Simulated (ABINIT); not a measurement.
# NdH2 (Fm-3m) in ABINIT: further runs

One crystal, NdH2, is run at these levels: PBEsol; tasks: relaxation of cell and atoms, single point.

All numbers are computed with ABINIT 10.8.3 (patched build); they aren't measurements. Logs are shortened: lines on timing, memory, paths and dates and some standing lists are left out, and cuts for length are marked. The log counts tension as positive stress, the text compression.

## (1) Starting point

Symmetry: Fm-3m, No. 225, cubic system. Conventional cell: a = 5.470 Å, b = 5.470 Å, c = 5.470 Å, α = 90.00°, β = 90.00°, γ = 90.00°. Nd (site symmetry m-3m) is surrounded by 8 H at 2.37 Å. Around H (site symmetry -43m) lie 4 Nd at 2.37 Å.

## (2) Relaxation of cell and atoms, PBEsol, collinear spin, ferromagnetic start

Input file run.abi:

```
# Pseudopotentials
pp_dirpath "./"
pseudos "Nd.GGA_PBE-JTH.xml, H.GGA_PBE-JTH.xml"

# Structure
acell 3*1.0
rprim
     0.0000000000     5.1684009509     5.1684009509
     5.1684009509     0.0000000000     5.1684009509
     5.1684009509     5.1684009509     0.0000000000
ntypat 2
znucl 60 1
natom 3
typat 1 2 2
chkprim 0
chksymtnons 0
tolsym 1.0e-6
xred
            0.0            0.0            0.0
            3/4            3/4            3/4
            1/4            1/4            1/4

# Plane-wave basis
ecut 25.0
pawecutdg 47.0
pawxcdev 0
ecutsm 0.5

# k points
kptopt 1
ngkpt 6 6 6
nshiftk 1
shiftk 0.0 0.0 0.0

# Exchange and correlation
ixc -116133

# Bands and occupations
nband 16
occopt 3
tsmear 0.00183747

# Spin
nsppol 2
spinat
     0.0000000000     0.0000000000     3.0000000000
     0.0000000000     0.0000000000     0.0000000000
     0.0000000000     0.0000000000     0.0000000000

# SCF cycle
nstep 80
tolvrs 1.0e-10

# Output
iomode 3
prteig 0
prtebands 0
prtwf 0
prtden 0

# Relaxation
ionmov 2
optcell 2
ntime 50
tolmxf 2.0e-5
dilatmx 1.08
```

Potentials or basis: JTH PAW PBE v2.0.

Run with:

```sh
abinit run.abi > log 2>&1
```

run.abo:

```text
.Version 10.8.3 of ABINIT
 Symmetries : space group Fm -3 m (#225); Bravais cF (face-center cubic)
================================================================================
 Values of the parameters that define the memory need of the present run
     intxc =       0    ionmov =       2      iscf =      17    lmnmax =      32
     lnmax =       8     mgfft =      36  mpssoang =       4    mqgrid =    3001
     natom =       3  nloc_mem =       2    nspden =       2   nspinor =       1
    nsppol =       2      nsym =      48    n1xccc =       1    ntypat =       2
    occopt =       3   xclevel =       2
       mpw =        2090          nfft =       46656          nkpt =          16
 PAW method is used; the additional fine FFT grid is defined by:
   mgfftf=        50    nfftf =    125000
================================================================================
================================================================================

--------------------------------------------------------------------------------
------------- Echo of variables that govern the present computation ------------
--------------------------------------------------------------------------------
 -outvars: echo values of preprocessed input variables --------
            acell      1.0000000000E+00  1.0000000000E+00  1.0000000000E+00 Bohr
              amu      1.44240000E+02  1.00794000E+00
          chkprim           0
      chksymtnons           0
          dilatmx      1.08000000E+00
             ecut      2.50000000E+01 Hartree
           ecutsm      5.00000000E-01 Hartree
           ionmov           2
              ixc     -116133
         kptrlatt        6    0    0      0    6    0      0    0    6
          kptrlen      4.38553363E+01
            natom           3
            nband          16
            ngfft          36      36      36
          ngfftdg          50      50      50
             nkpt          16
           nspden           2
           nsppol           2
            nstep          80
             nsym          48
            ntime          50
           ntypat           2
           occopt           3
          optcell           2
        pawecutdg      4.70000000E+01 Hartree
         pawxcdev           0
           prtden           0
        prtebands           0
           prteig           0
            prtwf           0
            rprim      0.0000000000E+00  5.1684009509E+00  5.1684009509E+00
                       5.1684009509E+00  0.0000000000E+00  5.1684009509E+00
                       5.1684009509E+00  5.1684009509E+00  0.0000000000E+00
          spgroup         225
           spinat      0.0000000000E+00  0.0000000000E+00  3.0000000000E+00
                       0.0000000000E+00  0.0000000000E+00  0.0000000000E+00
                       0.0000000000E+00  0.0000000000E+00  0.0000000000E+00
           tolmxf      2.00000000E-05
           tolsym      1.00000000E-06
           tolvrs      1.00000000E-10
           tsmear      1.83747000E-03 Hartree
            typat      1  2  2
           useylm           1
           xangst      0.0000000000E+00  0.0000000000E+00  0.0000000000E+00
                       4.1024999973E+00  4.1024999973E+00  4.1024999973E+00
                       1.3674999991E+00  1.3674999991E+00  1.3674999991E+00
            xcart      0.0000000000E+00  0.0000000000E+00  0.0000000000E+00
                       7.7526014263E+00  7.7526014263E+00  7.7526014263E+00
                       2.5842004754E+00  2.5842004754E+00  2.5842004754E+00
             xred      0.0000000000E+00  0.0000000000E+00  0.0000000000E+00
                       7.5000000000E-01  7.5000000000E-01  7.5000000000E-01
                       2.5000000000E-01  2.5000000000E-01  2.5000000000E-01
            znucl       60.00000    1.00000

================================================================================

 chkinp: Checking input parameters for consistency.

================================================================================
== DATASET  1 ==================================================================

--- !DatasetInfo
iteration_state: {dtset: 1, }
dimensions: {natom: 3, nkpt: 16, mband: 16, nsppol: 2, nspinor: 1, nspden: 2, mpw: 2090, }
cutoff_energies: {ecut:  25.0, pawecutdg:  47.0, }
electrons: {nelect:   1.60000000E+01, charge:   0.00000000E+00, occopt:   3.00000000E+00, tsmear:   1.83747000E-03, }
meta: {optdriver: 0, ionmov: 2, optcell: 2, iscf: 17, paral_kgb: 0, }
...

 Real(R)+Recip(G) space primitive vectors, cartesian coordinates (Bohr,Bohr^-1):
[... 37 lines left out ...]

=== [ionmov= 2] Broyden-Fletcher-Goldfarb-Shanno method (forces)
================================================================================

--- Iteration: ( 1/50) Internal Cycle: (1/1)
--------------------------------------------------------------------------------

---SELF-CONSISTENT-FIELD CONVERGENCE--------------------------------------------
[... 461 lines left out ...]
 Difference of energy with previous step (new-old):
           Absolute (Ha)=-2.46904E-07
           Relative     =-4.18676E-09

 At Broyd/MD step   4, gradients are converged :
  max grad (force/stress) = 6.1937E-06 < tolmxf= 2.0000E-05 ha/bohr (free atoms)

================================================================================

 ----iterations are completed or convergence reached----

 Mean square residual over all n,k,spin=   30.213E-15; max=  48.869E-13
 reduced coordinates (array xred) for    3 atoms
       0.000000000000      0.000000000000      0.000000000000
       0.750000000000      0.750000000000      0.750000000000
       0.250000000000      0.250000000000      0.250000000000
 rms dE/dt=  0.0000E+00; max dE/dt=  0.0000E+00; dE/dt below (all hartree)
    1       0.000000000000      0.000000000000      0.000000000000
    2       0.000000000000      0.000000000000      0.000000000000
    3       0.000000000000      0.000000000000      0.000000000000

 cartesian coordinates (angstrom) at end:
    1      0.00000000000000     0.00000000000000     0.00000000000000
    2      4.06194254387690     4.06194254387690     4.06194254387690
    3      1.35398084795897     1.35398084795897     1.35398084795897

 cartesian forces (hartree/bohr) at end:
    1     -0.00000000000000    -0.00000000000000    -0.00000000000000
    2     -0.00000000000000    -0.00000000000000    -0.00000000000000
    3     -0.00000000000000    -0.00000000000000    -0.00000000000000
 frms,max,avg= 0.0000000E+00 0.0000000E+00   0.000E+00  0.000E+00  0.000E+00 h/b

 cartesian forces (eV/Angstrom) at end:
    1     -0.00000000000000    -0.00000000000000    -0.00000000000000
    2     -0.00000000000000    -0.00000000000000    -0.00000000000000
    3     -0.00000000000000    -0.00000000000000    -0.00000000000000
 frms,max,avg= 0.0000000E+00 0.0000000E+00   0.000E+00  0.000E+00  0.000E+00 e/A
 length scales=  7.236963498139  7.236963498139  7.236963498139 bohr
              =  3.829636156754  3.829636156754  3.829636156754 angstroms
 Fermi (or HOMO) energy (hartree) =   0.12802   Average Vxc (hartree)=  -0.36785
 Magnetization (Bohr magneton)=  3.63855974E+00
 Total spin up =  9.81927987E+00   Total spin down =  6.18072013E+00
 Eigenvalues (hartree) for nkpt=  16  k points, SPIN UP:
 kpt#   1, nband= 16, wtk=  0.00463, kpt=  0.0000  0.0000  0.0000 (reduced coord)
  -1.24061   -0.53484   -0.53484   -0.53484   -0.12225    0.05447    0.12471    0.12471
   0.12471    0.13429    0.13429    0.13429    0.17482    0.17482    0.17482    0.20877
      occupation numbers for kpt#   1
   1.00000    1.00000    1.00000    1.00000    1.00000    1.00000    0.85875    0.85875
   0.85875    0.03203    0.03203    0.03203    0.00000    0.00000    0.00000    0.00000
 prteigrs : prtvol=0 or 1, do not print more k-points.

 Eigenvalues (hartree) for nkpt=  16  k points, SPIN DOWN:
 kpt#   1, nband= 16, wtk=  0.00463, kpt=  0.0000  0.0000  0.0000 (reduced coord)
  -1.18554   -0.49053   -0.49053   -0.49053   -0.10815    0.06326    0.19421    0.19421
   0.19421    0.19712    0.19712    0.19712    0.23186    0.23186    0.23186    0.24960
      occupation numbers for kpt#   1
   1.00000    1.00000    1.00000    1.00000    1.00000    1.00000    0.00000    0.00000
   0.00000    0.00000    0.00000    0.00000    0.00000    0.00000    0.00000    0.00000
 prteigrs : prtvol=0 or 1, do not print more k-points.

--- !EnergyTerms
iteration_state     : {dtset: 1, itime: 4, icycle: 1, }
comment             : Components of total free energy in Hartree
kinetic             :  1.23834271060931E+01
hartree             :  1.19934327377014E+01
xc                  : -6.71685495906004E+00
Ewald energy        : -4.66500624228114E+01
psp_core            :  3.91486232148423E+00
local_psp           : -3.16315595926617E+01
PAW spherical_terms : -2.26527358764926E+00
internal            : -5.89720283969037E+01
'-kT*entropy'       : -6.81903206391343E-04
total_energy        : -5.89727103001101E+01
total_energy_eV     : -1.60472919794864E+03
...

--- !EnergyTermsDC
iteration_state     : {dtset: 1, itime: 4, icycle: 1, }
comment             : '"Double-counting" decomposition of free energy'
band_energy         : -5.17019707994255E+00
Ewald energy        : -4.66500624228114E+01
psp_core            :  3.91486232148423E+00
xc_dc               : -9.94058635733368E+00
PAW spherical_terms : -1.12604508328007E+00
internal            : -5.89720286218835E+01
'-kT*entropy'       : -6.81903206391343E-04
total_energy_dc     : -5.89727105250899E+01
total_energy_dc_eV  : -1.60472920407065E+03
...

--- !EnergyTermsWithPAWCore
iteration_state     : {dtset: 1, itime: 4, icycle: 1, }
comment             : 'Components of total free energy, including PAW core contributions'
Total energy        : -9.62194210837202E+03
Total energy DC     : -9.62194210859700E+03
Total energy (eV)   : -2.61826383147380E+05
Total energy DC (eV): -2.61826383153502E+05
...

 Cartesian components of stress tensor (hartree/bohr^3)
  sigma(1 1)=  6.19373711E-08  sigma(3 2)=  0.00000000E+00
  sigma(2 2)=  6.19373711E-08  sigma(3 1)=  0.00000000E+00
  sigma(3 3)=  6.19373711E-08  sigma(2 1)=  0.00000000E+00

-Cartesian components of stress tensor (GPa)         [Pressure= -1.8223E-03 GPa]
- sigma(1 1)=  1.82226037E-03  sigma(3 2)=  0.00000000E+00
- sigma(2 2)=  1.82226037E-03  sigma(3 1)=  0.00000000E+00
- sigma(3 3)=  1.82226037E-03  sigma(2 1)=  0.00000000E+00

== END DATASET(S) ==============================================================
================================================================================

 -outvars: echo values of variables after computation  --------
            acell      7.2369634981E+00  7.2369634981E+00  7.2369634981E+00 Bohr
           etotal     -5.8972710525E+01
            fcart     -0.0000000000E+00 -0.0000000000E+00 -0.0000000000E+00
                      -0.0000000000E+00 -0.0000000000E+00 -0.0000000000E+00
                      -0.0000000000E+00 -0.0000000000E+00 -0.0000000000E+00
            rprim      0.0000000000E+00  7.0710678119E-01  7.0710678119E-01
                       7.0710678119E-01  0.0000000000E+00  7.0710678119E-01
                       7.0710678119E-01  7.0710678119E-01  0.0000000000E+00
           strten      6.1937371090E-08  6.1937371093E-08  6.1937371084E-08
                       0.0000000000E+00  0.0000000000E+00  0.0000000000E+00
           xangst      0.0000000000E+00  0.0000000000E+00  0.0000000000E+00
                       4.0619425439E+00  4.0619425439E+00  4.0619425439E+00
                       1.3539808480E+00  1.3539808480E+00  1.3539808480E+00
             xred      0.0000000000E+00  0.0000000000E+00  0.0000000000E+00
                       7.5000000000E-01  7.5000000000E-01  7.5000000000E-01
                       2.5000000000E-01  2.5000000000E-01  2.5000000000E-01
 Calculation completed.
```

It took 3.9 min on 1 thread of Arm Neoverse V2, shared host; peak memory 0.21 GiB.

What came out:

| Item | Value |
| --- | --- |
| Free energy | -1604.7292 eV |
| Relaxed volume | 13.24 Å³/atom |
| Relaxed cell | a = 3.830 Å, b = 3.830 Å, c = 3.830 Å, α = 60.00°, β = 60.00°, γ = 60.00° |
| Space group after relaxing (to 0.05 Å) | Fm-3m (No. 225) |
| Energy gained by relaxing | 2.2 meV/atom |
| Ionic steps | 4 |
| Pressure after relaxing | 0.0 GPa |
| Band gap on the k mesh | none (metal or under the smearing width) |
| Net moment | 3.64 μB per cell |
| Site moments | Nd +3.26; H -0.01 μB |

Step by step:
```tsv
step	energy change (eV)	largest force (eV/Å)	pressure (GPa)	volume (Å³)
1	0.0000	0.0000	-1.73	40.92
2	-0.0021	0.0000	-1.44	40.70
3	-0.0067	0.0000	0.06	39.68
4	-0.0067	0.0000	0.00	39.72
```

Final structure:
```cif
data_structure
_symmetry_space_group_name_H-M 'P 1'
_symmetry_Int_Tables_number 1
_cell_length_a 3.8296
_cell_length_b 3.8296
_cell_length_c 3.8296
_cell_angle_alpha 60.000
_cell_angle_beta 60.000
_cell_angle_gamma 60.000
_cell_volume 39.72
loop_
_atom_site_label
_atom_site_type_symbol
_atom_site_fract_x
_atom_site_fract_y
_atom_site_fract_z
_atom_site_occupancy
Nd1 Nd 0.00000 0.00000 0.00000 1
H1 H 0.75000 0.75000 0.75000 1
H2 H 0.25000 0.25000 0.25000 1
```

Caveat: Libxc's GGAs can fail where the two spin gradients oppose each other; the magnetic or orbital state may not be the lowest; the PAW data sets were made with another functional, which shifts forces and pressure a little; spin-orbit coupling is left out, which moves the levels of the heavy elements; without U or exact exchange the f levels are misplaced, which can close gaps and shift moments and volumes. The state reached can hang on the start; a lower one may exist.

## (3) Single point, PBEsol, collinear spin, ferromagnetic start (cell relaxed)

Input file run.abi:

```
# Pseudopotentials
pp_dirpath "./"
pseudos "Nd.GGA_PBE-JTH.xml, H.GGA_PBE-JTH.xml"

# Structure
acell 7.2369635041 7.2369635041 7.2369635041
rprim
     0.0000000000     0.7071067812     0.7071067812
     0.7071067812     0.0000000000     0.7071067812
     0.7071067812     0.7071067812     0.0000000000
ntypat 2
znucl 60 1
natom 3
typat 1 2 2
xcart
     0.0000000000     0.0000000000     0.0000000000
     7.6759589535     7.6759589535     7.6759589535
     2.5586529845     2.5586529845     2.5586529845
chkprim 0
chksymtnons 0
tolsym 1.0e-6

# Plane-wave basis
ecut 25.0
pawecutdg 47.0
pawxcdev 0

# k points
kptopt 1
ngkpt 6 6 6
nshiftk 1
shiftk 0.0 0.0 0.0

# Exchange and correlation
ixc -116133

# Bands and occupations
nband 16
occopt 3
tsmear 0.00183747

# Spin
nsppol 2
spinat
     0.0000000000     0.0000000000     3.0000000000
     0.0000000000     0.0000000000     0.0000000000
     0.0000000000     0.0000000000     0.0000000000

# SCF cycle
nstep 100
tolvrs 1.0e-9

# Output
iomode 3
prtwf 0
prtden 0
prteig 0
prtebands 0
prtvol 2
```

Potentials or basis: JTH PAW PBE v2.0.

Run with:

```sh
abinit run.abi > log 2>&1
```

Run time: 65 s. Hardware: 1 thread of Arm Neoverse V2, shared host; peak memory 0.18 GiB.

The run converged. Its results:

```
Free energy                                           : -1604.7293 eV
Pressure                                              : 0.0 GPa
Band gap on the k mesh                                : none (metal or under the smearing width)
Net moment                                            : 3.64 μB per cell
Site moments                                          : Nd +3.26; H -0.01 μB
Valence electrons inside the program's atomic spheres : Nd 11.23; H 0.45
```

Levels at points of the mesh, in eV from the Fermi level:
Spin up:
```
           k point  band 6  band 7  band 8  band 9  band 10  band 11  band 12  band 13  band 14  band 15
(0.00, 0.00, 0.00)   -2.00   -0.09   -0.09   -0.09     0.17     0.17     0.17     1.27     1.27     1.27
(0.50, 0.00, 0.00)   -2.51   -0.33   -0.33   -0.08     0.05     0.37     0.37     0.76     1.28     1.28
(0.50, 0.50, 0.00)   -2.52   -1.80   -0.31   -0.31    -0.31     0.35     0.35     0.62     0.66     5.54
```
Spin down:
| k point | band 4 | band 5 | band 6 | band 7 | band 8 | band 9 |
| --- | --- | --- | --- | --- | --- | --- |
| (0.00, 0.00, 0.00) | -16.83 | -6.43 | -1.76 | 1.80 | 1.80 | 1.80 |
| (0.50, 0.00, 0.00) | -16.95 | -5.02 | -2.18 | 1.60 | 1.96 | 1.96 |
| (0.50, 0.50, 0.00) | -17.15 | -4.48 | -2.20 | -0.99 | 2.03 | 2.03 |

Caveat: Libxc's GGAs can fail where the two spin gradients oppose each other; the magnetic or orbital state may not be the lowest; the PAW data sets were made with another functional, which shifts forces and pressure a little; spin-orbit coupling is left out, which moves the levels of the heavy elements; without U or exact exchange the f levels are misplaced, which can close gaps and shift moments and volumes. The state reached can hang on the start; a lower one may exist.
